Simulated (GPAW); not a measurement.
Runs of GPAW 26.7.0 on Pb. The structure is cubic, space group Fm-3m (No. 225). Conventional cell: a = 4.950 Å, b = 4.950 Å, c = 4.950 Å, α = 90.00°, β = 90.00°, γ = 90.00°. Around Pb (site symmetry m-3m) lie 12 Pb at 3.50 Å. 

```csv
task,level,potentials or basis,cell,optimizer,fmax,max steps,convergence,target pressure,gap on the mesh (eV),pressure (GPa),relaxed volume (Å³/atom)
relaxation of cell and atoms,PBEsol+D3(BJ)+ATM,"PAW data sets generated in the run's folder for this functional, pw",relaxed,BFGS,0.02 eV/Å,60,density=1e-05 forces=0.0001,-,none,0.0,28.49
relaxation of cell and atoms,PBEsol,"PAW data sets generated in the run's folder for this functional, pw",relaxed,BFGS,0.02 eV/Å,60,density=1e-05 forces=0.0001,-,none,0.0,(a)
relaxation of cell and atoms,PBEsol+D3(BJ),"PAW data sets generated in the run's folder for this functional, pw",relaxed,BFGS,0.02 eV/Å,60,density=1e-05 forces=0.0001,-,none,0.0,28.36
relaxation of cell and atoms,PBEsol,"PAW data sets generated in the run's folder for this functional, pw",relaxed to 30 GPa,BFGS,0.02 eV/Å,60,density=1e-05 forces=0.0001,30 GPa,none,30.0,-
```

Alike in all rows: no spin polarisation; k mesh 9 × 9 × 9; cutoff (eV) 600; smearing fermi-dirac 0.05 eV.

Problem. Fill in the values left out.

Solution. (a) 29.77.

Caveats: the real-space grid changes only in steps as the cell moves; pairwise dispersion overbinds metals, which lowers pressure and volume (some runs); the volume moved by over 15 % at a fixed basis, so the end points are rough (some runs).

A k mesh can miss the band edges, and the runs leave out spin-orbit coupling on Pb.

A gap of «none» marks a metal or a gap under the smearing width.

Runs at the PBE level aren't shown here.

Timing: 4 timed runs behind this needed 17 to 47 s of wall time each, on one thread of Intel Xeon 6975P-C (Granite Rapids) or Intel Xeon Platinum 8259CL (Skylake/Cascade Lake). Of these: PBEsol+D3(BJ) cell relaxation, 17 s; PBEsol cell relaxation (2 runs), 29 to 47 s each. The times give a sense of scale, and aren't a controlled comparison. The hosts were shared, so the times are rough.
